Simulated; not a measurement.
# CuCl: one crystal by all-electron and frozen-core methods

Aim: solve CuCl at one geometry with LAPW, all electrons, PAW with frozen cores and all-electron PAW on datasets made for the crystal, and see where they agree.

Computed with an electronic-structure code (DFT PBE, scalar-relativistic, unless a step's input says otherwise).

**The experiment to reproduce.**

From a printed reference work, data compilation, for a bulk crystal of CuCl at 4.2 K: band gap 3.399 eV (direct).

The runs below are set against these values where they give the same quantity.

### Step 1. Starting point

Symmetry: F-43m, No. 216, cubic system. The conventional cell has a = 5.420 Å, b = 5.420 Å, c = 5.420 Å, α = 90.00°, β = 90.00°, γ = 90.00°. Cu (site symmetry -43m) is surrounded by 4 Cl at 2.35 Å. Around Cl (site symmetry -43m) lie 4 Cu at 2.35 Å.

As a file:

```
Cu Cl
1.0
     0.00000    2.71010    2.71010
     2.71010    0.00000    2.71010
     2.71010    2.71010    0.00000
Cu Cl
1 1
Direct
  0.00000 0.00000 0.00000
  0.75000 0.75000 0.75000
```

Structure: COD 9013925, as refined from experiment and not relaxed.

Atoms are numbered in the order of the input: Cu1, Cl2.

### Step 2. LAPW, all electrons

input.yaml

```yaml
crystal:
  lattice:
    - [0.0, 2.7101, 2.7101]
    - [2.7101, 0.0, 2.7101]
    - [2.7101, 2.7101, 0.0]
  atoms:
    - { symbol: Cu, position: [0.0, 0.0, 0.0] }
    - { symbol: Cl, position: [0.75, 0.75, 0.75] }
kpoints:
  mp_grid: { grid: [11, 11, 11] }
  band_path:
    path:
      - [0.0, 0.0, 0.0]
      - [-0.5, -0.5, 0.0]
      - [-0.375, -0.375, 0.25]
      - [-0.375, 0.0, 0.375]
      - [0.0, 0.0, 0.0]
      - [0.0, 0.0, 0.5]
      - [-0.5, -0.25, 0.25]
      - [-0.5, -0.5, 0.0]
    npoints: 14
scf:
  occupations: { method: fermi_dirac, width: 0.03 }
hamiltonian:
  xc: pbe
  pseudopotentials: { kind: all_electron, lapw: { basis_error: 0.00025 } }
output:
  forces: true
  stress: true
  eigenvalues: true
  populations: true
  dos: { projected: true, de: 0.2, e_range: [-14, 8] }
```

Run with:

```bash
> dft run input.yaml --threads 1 --pin off --max-ram 3072MiB --backend cpu --events-out ev --progress --plain --runs-dir out
```

What it wrote:

```text
Cu: projections on atomic orbitals take those of the free atom 1s2 2s2 2p6 3s2 3p6 3d10 4s1, of charge +0.00 (hamiltonian.pseudopotentials.projection_atoms)
Cl: projections on atomic orbitals take those of the free atom 1s2 2s2 2p6 3s2 3p5, of charge +0.00 (hamiltonian.pseudopotentials.projection_atoms)
LAPW: plane waves up to 9.313 Å⁻¹, error target 2.5e-4 eV per atom; small_component_spin mean_spin; Cl in spheres of 1.052 Å, 15 of its electrons in bands, Dirac shells []; Cu in spheres of 1.295 Å, 19 of its electrons in bands, Dirac shells []
Engine: dft
Pseudopotentials: kind: all_electron
Pseudopotential: Cu, LAPW, valence charge 19, Koelling and Harmon's equation, gaussian nucleus
Pseudopotential: Cl, LAPW, valence charge 15, Koelling and Harmon's equation, gaussian nucleus
Functional definition: PBE
  parameter kappa = 0.804
  parameter beta = 0.06672455060314922
  exchange = pbe_x(kappa = kappa, mu = beta*pi^2/3)
  correlation = pbe_c(beta = beta)
Crystal: 2 atoms, lattice volume = 39.809 Å³
Basis set: ecut = 330.48072539917706 eV, 537 PW (Γ), exchange–correlation at level 2
Bands: 21, of which v1, the nominal top of the filled ones, is band 17 counted from 1 (16 counted from 0)
Symmetry: 24 space group operations
Space group: F-43m (ITA 216), of the structure as read, at distance tolerance 3.4e-5 Å
k-points: 56 of 1331 (time reversal used)
Non-local potential: Cu, projectors of the file, none
Non-local potential: Cl, projectors of the file, none
Initial density: superposition of atomic densities (chi_scale 0.1, normalization cell, long waves kept (reshape's long-wave potential 0.00 eV rms))
Initial wavefunctions: plane waves of lowest kinetic energy (no species holds an atomic orbital)
Functional: x = pbe(κ = 0.804, μ = 0.2195149727645171), c = pbe(β = 0.06672455060314922)
iter 1 solved again at ethr=9.81e-4 eV; its pass at ethr=1.00e-1 eV (dr2=3.34e-1 eV) is discarded
SCF iter   1: F=—  HF=-57593.296151 eV  |F-HF|=—  |Δ(HF+E_count)|=         —  Δρ=2.40e-2  dr2=3.35e-1  ethr=9.81e-4  ⟨swp⟩=2.0  Hψ=8077  notcnv=0
preconditioner: auto → none  [insulator: Δε(μ)=0.253 eV  Ē_g=10.022 eV  σ=0.030 eV  W_gap=0.93  n_scr=14 (ndim 8)  ℏωp=25.0 eV  f_vac=0.178  D(μ)=0.05/eV (n_scr^D=0)  ε∞_Penn≈7.2]
SCF iter   2: F=—  HF=-57593.467041 eV  |F-HF|=—  |Δ(HF+E_count)|=   1.71e-1  Δρ=1.45e-2  dr2=1.19e-1  ethr=9.81e-4  ⟨swp⟩=3.0  Hψ=4076  notcnv=0
SCF iter   3: F=—  HF=-57593.087534 eV  |F-HF|=—  |Δ(HF+E_count)|=   3.80e-1  Δρ=6.21e-3  dr2=1.29e-2  ethr=3.49e-4  ⟨swp⟩=3.0  Hψ=3920  notcnv=0
SCF iter   4: F=—  HF=-57593.082692 eV  |F-HF|=—  |Δ(HF+E_count)|=         —  Δρ=2.25e-3  dr2=1.54e-3  ethr=3.80e-5  ⟨swp⟩=2.0  Hψ=3584  notcnv=0
the basis was enlarged: its passes take 2.2 MiB over the memory plan, 1 of 1 planned eigensolver slots
iter 5 solved again at ethr=1.68e-7 eV; its pass at ethr=4.54e-6 eV (dr2=5.71e-5 eV) is discarded
SCF iter   5: F=—  HF=-57593.082771 eV  |F-HF|=—  |Δ(HF+E_count)|=   7.86e-5  Δρ=3.00e-4  dr2=5.73e-5  ethr=1.68e-7  ⟨swp⟩=2.0  Hψ=5949  notcnv=0
SCF iter   6: F=—  HF=-57593.082732 eV  |F-HF|=—  |Δ(HF+E_count)|=   3.91e-5  Δρ=1.13e-4  dr2=7.03e-6  ethr=1.68e-7  ⟨swp⟩=2.0  Hψ=3363  notcnv=0
SCF iter   7: F=—  HF=-57593.082732 eV  |F-HF|=—  |Δ(HF+E_count)|=   3.48e-7  Δρ=1.64e-5  dr2=1.33e-7  ethr=2.07e-8  ⟨swp⟩=3.0  Hψ=3535  notcnv=0
SCF iter   8: F=-57593.082732 eV  HF=-57593.082732 eV  |F-HF|=8.15e-10  |Δ(HF+E_count)|=   1.59e-7  Δρ=8.89e-7  dr2=2.54e-10  ethr=3.91e-10  ⟨swp⟩=3.0  Hψ=3773  notcnv=0
SCF 1 converged in 8 iterations: F = -57593.082732 eV  dr2 = 2.54e-10
NSCF: frozen V_eff on 99 k-points
SCF converged after 8 iterations
Free energy (F): -57593.082732 eV
Harris-Foulkes:  -57593.082732 eV  (|F-HF|=8.15e-10)
Internal energy: -57593.082732 eV  (E = F + TS)
E sigma→0 (E₀):  -57593.082732 eV
Entropy (-TS):   -0.000000 eV (-0.000 meV/atom)
Fermi energy:    7.931959 eV
--- Per-component energies (eV) ---
  E_band       = -2065.061433
  E_kinetic    = 58431.482014
  E_xc         = -2609.087629
  E_electrostatic = -113415.477117  (all electrons and nuclei)
  E_smearing   = -0.000000  (= −TS)
  E_closure    = 0.000000  (closes the sum)
  E_atoms      = -57586.759004  (free atoms, spherical and without spin; not in F)
  Σ components = -57593.082732   (vs F -57593.082732, Δ=0.00e0)
  Basis errors (estimates in eV, not in F): energy 1.1e-4 per atom: plane waves 1.0e-4 (6.0e-5 summed), levels above the bands 1.9e-119, relativity 9.7e-9, radial functions 9.7e-6, core shells 2.2e-11; eigenvalues (radial functions only) 2.4e-7; not estimated: angular momenta, meshes, grids; target (lapw.basis_error) 2.5e-4; muffin-tin radii Cl 1.052 Å, Cu 1.295 Å
--- Forces (eV/Å), atoms counted from 1 ---
  atom   1  Cu     0.00000000    -0.00000000     0.00000000
  atom   2  Cl    -0.00000000     0.00000000    -0.00000000
  max |Σ_I F_I| component: 9.25e-17 eV/Å
--- Stress (GPa, compression-positive) ---
        0.139009       0.000000      -0.000000
        0.000000       0.139009       0.000000
       -0.000000       0.000000       0.139009
  P = ⅓ Tr σ = 0.1390 GPa (1.390 kbar)
--- Band table (eV; the first three rows and the last of 56) ---
  k-point 0: bands = ["-240.0060", "-178.9268", "-178.9268", "-178.9268", "-103.4144", "-60.8435", "-60.8435", "-60.8435", "-9.3787", "2.7153", "2.7153", "2.7153", "6.1622", "6.1622", "7.6317", "7.6317", "7.6317", "8.1625", "14.2851", "14.2851", "14.2851"]
  k-point 1: bands = ["-240.0060", "-178.9268", "-178.9268", "-178.9268", "-103.4144", "-60.8435", "-60.8435", "-60.8435", "-9.3460", "2.5487", "2.7175", "2.7175", "6.1569", "6.1569", "7.3918", "7.5930", "7.5930", "8.5671", "14.0853", "14.3959", "14.3959"]
  k-point 2: bands = ["-240.0060", "-178.9268", "-178.9268", "-178.9268", "-103.4144", "-60.8436", "-60.8435", "-60.8435", "-9.2564", "2.1425", "2.7226", "2.7226", "6.1497", "6.1497", "7.0538", "7.4874", "7.4874", "9.2864", "13.7427", "14.6415", "14.6415"]
  k-point 55: bands = ["-240.0060", "-178.9268", "-178.9268", "-178.9268", "-103.4144", "-60.8439", "-60.8438", "-60.8437", "-8.7973", "1.5679", "1.9099", "2.5348", "5.9719", "6.0992", "6.3382", "6.5400", "6.8594", "12.5818", "12.7762", "14.8929", "15.7327"]
--- Löwdin populations: 2 sites ---
  site symbol       q [e]
     0     Cu     28.4061
     1     Cl     17.4408
  spilling = 0.003328 (of n_electrons = 46.000000)
```

Wall time 36 s (1 thread of Arm Neoverse V2, shared host); peak memory 0.36 GiB.

Read from it: pressure 0.14 GPa; gap 0.53 eV, direct at Γ.

At the corners of the path (eV, zero at the valence-band top):

```csv
point,band 14,band 15,band 16,band 17,band 18,band 19,band 20
Γ,-1.47,0.00,0.00,0.00,0.53,6.65,6.65
X,-1.36,-1.28,-1.09,-1.09,3.43,4.43,8.73
U,-1.40,-1.32,-1.01,-0.87,4.20,5.08,8.02
K,-1.40,-1.32,-1.01,-0.87,4.20,5.08,8.02
Γ,-1.47,0.00,0.00,0.00,0.53,6.65,6.65
L,-1.40,-1.34,-0.56,-0.56,2.87,6.78,7.08
W,-1.56,-1.30,-1.10,-0.77,5.04,5.17,7.38
X,-1.36,-1.28,-1.09,-1.09,3.43,4.43,8.73
```

States per cell in windows of 1 eV (zero at the valence-band top; grid of 0.20 eV, so sharp peaks spill over the borders):

```csv
from,to,total,Cu 3d,Cl 3p,Cu 4s
-7,-6,1.69,0.07,1.33,0.26
-6,-5,2.56,0.29,2.18,0.06
-5,-4,1.75,0.32,1.42,0.00
-4,-3,0.00,0.00,0.00,0.00
-3,-2,0.00,0.00,0.00,0.00
-2,-1,6.07,5.88,0.09,0.02
-1,0,3.93,3.31,0.53,0.02
0,1,0.01,0.00,0.00,0.00
1,2,0.09,0.00,0.01,0.06
2,3,0.30,0.00,0.04,0.20
3,4,0.91,0.01,0.11,0.47
4,5,1.06,0.01,0.12,0.42
```

### Step 3. PAW with frozen cores

Changes to input.yaml since step 2:

```diff
@@ -25,3 +25,3 @@
   xc: pbe
-  pseudopotentials: { kind: all_electron, lapw: { basis_error: 0.00025 } }
+  pseudopotentials: { kind: paw }
 output:
@@ -30,3 +30,9 @@
   eigenvalues: true
+  efg: { contact_densities: true }
   populations: true
+  bader: true
   dos: { projected: true, de: 0.2, e_range: [-14, 8] }
+  write_density: true
+  write_potential: true
+  elf: true
+  volumetric_format: npy
```

Run with:

```bash
> dft run input.yaml --threads 1 --pin off --max-ram 3072MiB --backend cpu --events-out ev --progress --plain --runs-dir out
```

What it wrote, cut to the lines that bear on the results:

```text
[...]
Pseudopotentials: kind: paw
Pseudopotential: Cu, paw, valence charge 19, recommended cutoff 420 eV (normal)
Pseudopotential: Cl, paw, valence charge 7, recommended cutoff 420 eV (normal)
Functional definition: PBE
[...]
Crystal: 2 atoms, lattice volume = 39.809 Å³
Basis set: ecut = 420 eV, 749 PW (Γ), exchange–correlation on 54×54×54 points (8 copies of the dense FFT grid, shifted against one another)
Bands: 17, of which v1, the nominal top of the filled ones, is band 13 counted from 1 (12 counted from 0)
Symmetry: 24 space group operations
Space group: F-43m (ITA 216), of the structure as read, at distance tolerance 3.4e-5 Å
k-points: 56 of 1331 (time reversal used)
[...]
SCF iter   1: F=—  HF=-7705.430461 eV  |F-HF|=—  |Δ(HF+E_count)|=         —  Δρ=5.36e-4  dr2=4.70e-5  ethr=1.77e-3  ⟨swp⟩=5.9  Hψ=4920  notcnv=0
[...]
--- PAW observables at the nuclei: V_zz in 10²¹ V/m², potentials from the cell's mean, atoms counted from 1 ---
  atom   1  Cu V_zz =    -0.000000   η = 0.0000   by run symmetry: forbidden
            electrostatic potential = -3754.196679 V   contact ρ = 147535.505514 e/Å³
  atom   2  Cl V_zz =    +0.000000   η = 0.0000   by run symmetry: forbidden
            electrostatic potential = -1774.494140 V   contact ρ = 24094.513683 e/Å³
--- Band table (eV; the first three rows and the last of 56) ---
  k-point 0: bands = ["-103.7376", "-61.1666", "-61.1666", "-61.1666", "-9.7038", "2.3923", "2.3923", "2.3923", "5.8374", "5.8374", "7.3078", "7.3078", "7.3078", "7.8383", "13.9585", "13.9585", "13.9585"]
[...]
--- Löwdin populations: 2 sites ---
  site symbol       q [e]
     0     Cu     18.4031
     1     Cl      7.4410
  spilling = 0.005996 (of n_electrons = 26.000000)
--- Bader charges: 2 sites ---
  site symbol  charge [e]  shift [e]
     0     Cu      0.5978     0.0000
     1     Cl     -0.5978     0.0000
  estimated error of the sums over rays = 3.2e-4 e
```

It took 21 s on 1 thread of Arm Neoverse V2, shared host; peak memory 0.37 GiB.

Read from it: pressure 0.10 GPa; gap 0.53 eV, direct at Γ.

```csv
atom,Bader charge (e),basin volume (Å³)
Cu1,+0.60,15.31
Cl2,-0.60,24.50
```

The fields are shown in the conventional cell of this run's space group, carried over from its grid by interpolation.

Density in a lattice plane of the grid's cell (edges 5.42 and 5.42 Å, at 0.000 of the third edge), which holds Cu.

Ten even steps from '0' (0.01 e/Å³) to '9' (70.69 e/Å³):
```
531000000000000000000013
100000000000000000000000
000000000000000000000000
000000000000000000000000
000000000000000000000000
000000000000000000000000
000000000000000000000000
000000000000100000000000
000000000013531000000000
000000000016961000000000
000000000013531000000000
000000000000100000000000
000000000000000000000000
000000000000000000000000
000000000000000000000000
000000000000000000000000
000000000000000000000000
100000000000000000000000
531000000000000000000013
961000000000000000000016
```
Columns run along the first of these edges and rows up along the second, over one cell in 24 and 20 even steps from the bottom left corner. Atoms in the plane (fractional): Cu at (0.00, 0.00), Cu at (0.50, 0.50).

ELF in the same plane.

Ten even steps from '0' (0.00) to '9' (0.93):
```
763211100000000000111236
332111111000000011111123
111111222100000122211111
111123332110001123332111
011124442111011124442111
001123332111111123332110
000122211111111111222100
000011111123332111111000
000000111236763211100000
000000011248984211000000
000000111236763211100000
000011111123332111111000
000122211111111111222100
001123332111111123332110
011124442111011124442111
111123332110001123332111
111111222100000122211111
332111111000000011111123
763211100000000000111236
984211000000000000011248
```
Columns run along the first of these edges and rows up along the second, over one cell in 24 and 20 even steps from the bottom left corner. Atoms in the plane (fractional): Cu at (0.00, 0.00), Cu at (0.50, 0.50).

Both are smooth fields of the valence electrons: close to the nuclei they are not physical.

Outside the cores ELF peaks at 0.87 in the shell around Cl, 0.7 Å from Cl.

### Step 4. All-electron PAW on datasets made for the crystal

Changes to input.yaml since step 3:

```diff
@@ -20,3 +20,3 @@
       - [-0.5, -0.5, 0.0]
-    npoints: 14
+    npoints: 8
 scf:
@@ -25,3 +25,3 @@
   xc: pbe
-  pseudopotentials: { kind: paw }
+  pseudopotentials: { kind: all_electron, datasets: crystal }
 output:
@@ -31,8 +31 @@
   efg: { contact_densities: true }
-  populations: true
-  bader: true
-  dos: { projected: true, de: 0.2, e_range: [-14, 8] }
-  write_density: true
-  write_potential: true
-  elf: true
-  volumetric_format: npy
```

Run with:

```bash
> dft run input.yaml --threads 1 --pin off --max-ram 3072MiB --backend cpu --events-out ev --progress --plain --runs-dir out
```

What it wrote, cut to the lines that bear on the results:

```text
[...]
Pseudopotentials: kind: all_electron
Pseudopotential: Cu, paw, valence charge 19, recommended cutoff 300 eV (normal), Koelling and Harmon's equation, gaussian nucleus
Pseudopotential: Cl, paw, valence charge 7, recommended cutoff 300 eV (normal), Koelling and Harmon's equation, gaussian nucleus
Functional definition: PBE
[...]
Crystal: 2 atoms, lattice volume = 39.809 Å³
Basis set: ecut = 300 eV, 459 PW (Γ), exchange–correlation on 48×48×48 points (8 copies of the dense FFT grid, shifted against one another)
Bands: 13, of which v1, the nominal top of the filled ones, is band 9 counted from 1 (8 counted from 0)
Symmetry: 24 space group operations
Space group: F-43m (ITA 216), of the structure as read, at distance tolerance 3.4e-5 Å
k-points: 56 of 1331 (time reversal used)
[...]
  atom   1  Cu     0.00000000    -0.00000000     0.00000000
  atom   2  Cl     0.00000000     0.00000000     0.00000000
[...]
--- Stress (GPa, compression-positive) ---
        0.137967      -0.000000      -0.000000
       -0.000000       0.137967       0.000000
        0.000000       0.000000       0.137967
  P = ⅓ Tr σ = 0.1380 GPa (1.380 kbar)
  It holds what live shells' own plane waves past their cutoff add
--- PAW observables at the nuclei: V_zz in 10²¹ V/m², potentials from the cell's mean, atoms counted from 1 ---
  atom   1  Cu V_zz =    +0.000000   η = 0.0000   by run symmetry: forbidden
            electrostatic potential = -3754.091894 V   contact ρ = 147607.162347 e/Å³
  atom   2  Cl V_zz =    +0.000000   η = 0.0000   by run symmetry: forbidden
            electrostatic potential = -1774.490195 V   contact ρ = 24119.345390 e/Å³
--- Band table (eV; the first three rows and the last of 56) ---
  k-point 0: bands = ["-9.3786", "2.7153", "2.7153", "2.7153", "6.1622", "6.1622", "7.6317", "7.6317", "7.6317", "8.1626", "14.2851"]
[...]
```

Wall time 21 s (1 thread of Arm Neoverse V2, shared host); peak memory 0.55 GiB.

This run gives: pressure 0.14 GPa; gap 0.53 eV, direct at Γ.

```csv
atom,contact density (e/Å³)
Cu1,147607.2
Cl2,24119.35
```

### Step 5. Comparison

Highest filled and lowest empty level at the labelled points (eV from each run's valence-band top):

```csv
point,LAPW top,LAPW bottom,PAW top,PAW bottom,crystal datasets top,crystal datasets bottom
Γ,0.00,0.53,0.00,0.53,0.00,0.53
X,-1.09,3.43,-1.09,3.43,-1.09,3.43
U,-0.87,4.20,-0.87,4.20,-0.87,4.20
K,-0.87,4.20,-0.87,4.20,-0.87,4.20
Γ,0.00,0.53,0.00,0.53,0.00,0.53
L,-0.56,2.87,-0.56,2.87,-0.56,2.87
W,-0.77,5.04,-0.77,5.04,-0.77,5.04
X,-1.09,3.43,-1.09,3.43,-1.09,3.43
```

| method | pressure (GPa) | gap (eV) | SCF cycles, all passes |
| --- | --- | --- | --- |
| LAPW | 0.14 | 0.53 | 8 |
| PAW | 0.10 | 0.53 | 7 |
| crystal datasets | 0.14 | 0.53 | 8 |

### Step 6. Summary of results

| quantity | value |
| --- | --- |
| pressure | LAPW 0.14, PAW 0.10, crystal datasets 0.14 GPa |
| gap (LAPW) | 0.53 eV, direct at Γ |
| Bader charges (PAW) | Cu1 +0.60, Cl2 -0.60 e |
| highest ELF (PAW) | 0.87, 0.67 Å from Cl |

The pressure is within half a GPa of zero, so the volume is close to equilibrium at this level. A gap opens: 0.53 eV, direct at Γ. It is the Kohn-Sham gap of a semilocal functional, which mostly lies below the gap found in experiment. Measured gap of CuCl: 3.399 eV (direct; 4.2 K; a printed reference work, data compilation). This calculation gives 0.53 eV (-84.4 %). So large a miss can be the level of theory's own, or it may mean another phase, state or a wrong row. Semilocal functionals fall short of gaps. The calculation has no temperature and no excitons. Cu 3d states make 87 % of the projected weight in the top eV of the valence band. The projection holds only the free atom's occupied shells (Cu 4s, Cu 3d, Cl 3p in this range). PAW lies -0.04 GPa from LAPW in pressure and less than 0.01 eV in the gap. The price, with the outputs that each input asks for: 36 s for LAPW against 21 s for PAW, about 1.7 to one.
